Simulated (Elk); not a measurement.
A run of Elk 11.2.3 (patched build):

Contents of elk.in:

```
tasks
  0
  21

xctype
  22

rgkmax
  8.0

gmaxvr
  14.0

lmaxapw
  10

lmaxo
  10

nrmtscf
  1.5

nempty
  8

epspot
  1e-06

epsengy
  1e-05

maxscl
  120

stype
  3

swidth
  0.001837466

tforce
  .true.

plot1d
  3 80
  0.0 0.0 0.0
  0.5 0.0 0.0
  0.5 0.2851949954 -0.2851949954

sppath
  './'

avec
  4.57825417059 2.64325627782 6.26877326943
  -4.57825417059 2.64325627782 6.26877326943
  0.00000000000 -5.28651255565 6.26877326943

atoms
  2
  'Bi.in'
  1
  0.5000000000 0.5000000000 0.5000000000   0.000 0.000 0.000
  'Te.in'
  1
  0.0000000000 0.0000000000 0.0000000000   0.000 0.000 0.000

ngridk
  7 7 7
```

The input Bi.in:

```
 'Bi'                                       : spsymb
 'bismuth'                                  : spname
  -83.0000                                  : spzn
   380947.9285                              : spmass
  0.219529E-06    2.8000    49.7254    700    : rminsp, rmt, rmaxsp, nrmt
  24                                        : nstsp
   1   0   1   2.00000  T                   : nsp, lsp, ksp, occsp, spcore
   2   0   1   2.00000  T
   2   1   1   2.00000  T
   2   1   2   4.00000  T
   3   0   1   2.00000  T
   3   1   1   2.00000  T
   3   1   2   4.00000  T
   3   2   2   4.00000  T
   3   2   3   6.00000  T
   4   0   1   2.00000  T
   4   1   1   2.00000  T
   4   1   2   4.00000  T
   4   2   2   4.00000  T
   4   2   3   6.00000  T
   4   3   3   6.00000  T
   4   3   4   8.00000  T
   5   0   1   2.00000  T
   5   1   1   2.00000  T
   5   1   2   4.00000  T
   5   2   2   4.00000  F
   5   2   3   6.00000  F
   6   0   1   2.00000  F
   6   1   1   1.00000  F
   6   1   2   2.00000  F
   1                                        : apword
    0.1500   0  F                           : apwe0, apwdm, apwve
   0                                        : nlx
   5                                        : nlorb
   0   2                                    : lorbl, lorbord
    0.1500   0  F                           : lorbe0, lorbdm, lorbve
    0.1500   1  F
   1   2                                    : lorbl, lorbord
    0.1500   0  F                           : lorbe0, lorbdm, lorbve
    0.1500   1  F
   2   2                                    : lorbl, lorbord
    0.1500   0  F                           : lorbe0, lorbdm, lorbve
    0.1500   1  F
   2   2                                    : lorbl, lorbord
    0.1500   0  F                           : lorbe0, lorbdm, lorbve
   -0.9498   0  T
   0   2                                    : lorbl, lorbord
    0.1500   0  F                           : lorbe0, lorbdm, lorbve
   -0.5393   0  T
```

The input Te.in:

```
 'Te'                                       : spsymb
 'tellurium'                                : spname
  -52.0000                                  : spzn
   232600.5708                              : spmass
  0.277350E-06    2.6000    40.9670    600    : rminsp, rmt, rmaxsp, nrmt
  17                                        : nstsp
   1   0   1   2.00000  T                   : nsp, lsp, ksp, occsp, spcore
   2   0   1   2.00000  T
   2   1   1   2.00000  T
   2   1   2   4.00000  T
   3   0   1   2.00000  T
   3   1   1   2.00000  T
   3   1   2   4.00000  T
   3   2   2   4.00000  T
   3   2   3   6.00000  T
   4   0   1   2.00000  T
   4   1   1   2.00000  T
   4   1   2   4.00000  T
   4   2   2   4.00000  F
   4   2   3   6.00000  F
   5   0   1   2.00000  F
   5   1   1   2.00000  F
   5   1   2   2.00000  F
   1                                        : apword
    0.1500   0  F                           : apwe0, apwdm, apwve
   0                                        : nlx
   5                                        : nlorb
   0   2                                    : lorbl, lorbord
    0.1500   0  F                           : lorbe0, lorbdm, lorbve
    0.1500   1  F
   1   2                                    : lorbl, lorbord
    0.1500   0  F                           : lorbe0, lorbdm, lorbve
    0.1500   1  F
   2   2                                    : lorbl, lorbord
    0.1500   0  F                           : lorbe0, lorbdm, lorbve
    0.1500   1  F
   2   2                                    : lorbl, lorbord
    0.1500   0  F                           : lorbe0, lorbdm, lorbve
   -1.5022   0  T
   0   2                                    : lorbl, lorbord
    0.1500   0  F                           : lorbe0, lorbdm, lorbve
   -0.5594   0  T
```

Potentials or basis: APW+lo.

The run is started by

```sh
$ OMP_NUM_THREADS=2 elk
```

Hardware: 2 threads of Arm Neoverse V1, on a shared host.

Task: How long does it take, and how much memory?

Result: It took 44 s on 2 threads of Arm Neoverse V1, with other jobs on the host, peak memory 0.16 GiB. Counts: scf iterations 18, k points 44, basis 239.
